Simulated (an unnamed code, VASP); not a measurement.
LiCl: VASP beside the unnamed code

INCAR

```
SYSTEM = LiCl
  PREC = Accurate
  ENCUT = 600
  EDIFF = 1E-6
  ISMEAR = 0
  SIGMA = 0.02
  LREAL = .False.
  LASPH = .True.
  NELM = 80
  ALGO = Normal
  ISIF = 3
  LWAVE = .False.
  LCHARG = .False.
  GGA = PS
  IBRION = 2
  NSW = 80
  EDIFFG = -0.01
```

File KPOINTS:

```
Automatic mesh
0
Gamma
  8 8 8
  0 0 0
```

Contents of POSCAR:

```
LiCl
1.0
    0.0000000000      2.6944024430      2.6944024430
    2.6944024430      0.0000000000      2.6944024430
    2.6944024430      2.6944024430      0.0000000000
Li Cl
1 1
Direct
    0.0000000000      0.0000000000      0.0000000000
    0.5000000000      0.5000000000      0.5000000000
```

Input for the unnamed code:

```yaml
crystal:
  lattice:
    - [0.0, 2.694402443, 2.694402443]
    - [2.694402443, 0.0, 2.694402443]
    - [2.694402443, 2.694402443, 0.0]
  atoms:
    - { symbol: Li, position: [0.0, 0.0, 0.0] }
    - { symbol: Cl, position: [0.5, 0.5, 0.5] }
basis:
  ecutwfc: 420
kpoints:
  mp_grid: { grid: [8, 8, 8] }
hamiltonian:
  xc: pbesol
scf:
  occupations: { method: gaussian, width: 0.02 }
output:
  forces: true
  stress: true
  eigenvalues: true
relax:
  adjacent_minimum: "off"
  f_tol: 0.01
  max_steps: 60
  cell: { stress_tol: 0.1 }
```

Alike in both runs: task relaxation of cell and atoms; functional PBEsol; k mesh 8 × 8 × 8; occupations gaussian, width 0.02 eV; no spin polarisation.

|  | VASP | unnamed code |
| --- | --- | --- |
| version | VASP 6.6.1 | unnamed code |
| potentials or method | VASP PAW PBE potentials, release 64 (Li_sv, Cl) | scalar-relativistic, plane waves, PAW |
| plane-wave cutoff (eV) | 600 | 420 |
| valence electrons in the cell | 10 | 10 |

The unnamed code gave:

```
gap on the k mesh at the Fermi level, each at its own relaxed structure (eV) : 6.34
relaxed volume (Å³/atom)                                                     : 16.25
relaxed cell length with the largest relative difference (Å)                 : 3.582
energy change over the relaxation (meV/atom)                                 : -53
```

Task: What did VASP give for the same quantities?

Result: gap on the k mesh at the Fermi level, each at its own relaxed structure (eV): 6.37; relaxed volume (Å³/atom): 16.21; relaxed cell length with the largest relative difference (Å): 3.579; energy change over the relaxation (meV/atom): -55.

Caveats: the cutoff is under 1.25 times the usual one of these potentials, so pressure, stress and relaxed cells hold a basis-set (Pulay) error (VASP); the volume moved by over 15 % (VASP); the PAW data sets were made with another functional, which shifts forces and pressure a little (VASP). A k mesh can miss the band edges.
